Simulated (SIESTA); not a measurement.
MgTe:

```
Te Mg
1.0
     4.52000    0.00000    0.00000
    -2.26000    3.91443    0.00000
     0.00000    0.00000    7.33000
Te Mg
2 2
Direct
  0.66667 0.33333 0.88500
  0.33333 0.66667 0.38500
  0.66667 0.33333 0.50000
  0.33333 0.66667 0.00000
```

Base run:

* Program: SIESTA 5.4.2
* Functional: LDA
* Potentials or basis: PseudoDojo 0.4 standard (LDA files)
* Basis: DZP (energy shift 0.003 Ry; two zetas on semicore shells)
* Grid cutoff: 800 Ry
* Energy shift: 0.003 Ry
* k mesh: 7 × 7 × 4
* Occupations: fermi-dirac, width 0.05 eV
* Spin: no spin polarisation

Its results: band gap on the k mesh 2.35 eV, direct; pressure 0.4 GPa; largest force 0.262 eV/Å.

Q: The run is repeated on the same cell with these changes: functional from LDA to PBE; potentials or basis from PseudoDojo 0.4 standard (LDA files) to PseudoDojo 0.4 standard (PBE files). What comes out?

A: Band gap on the k mesh 2.54 eV, direct; pressure 2.9 GPa; largest force 0.276 eV/Å.

Caveats: spin-orbit coupling is left out, which moves the levels of the heavy elements; the basis of atomic orbitals isn't converged, which shifts pressures, moduli and gaps; the basis holds too few empty states to meet the f-sum rule, so the spectrum is short of weight at high energy (some runs); an odd mesh through Γ misses points on the zone boundary, where band edges often lie (some runs).

Time and hardware: of two timed runs behind this (inputs of 4 atoms), the shorter took 34 s of wall time and the longer 47 s, on one thread of Arm Neoverse V2. For example: LDA band structure, 34 s. Launch command: `siesta < MgTe.fdf > MgTe.out 2>&1`. The hosts were shared with other jobs.
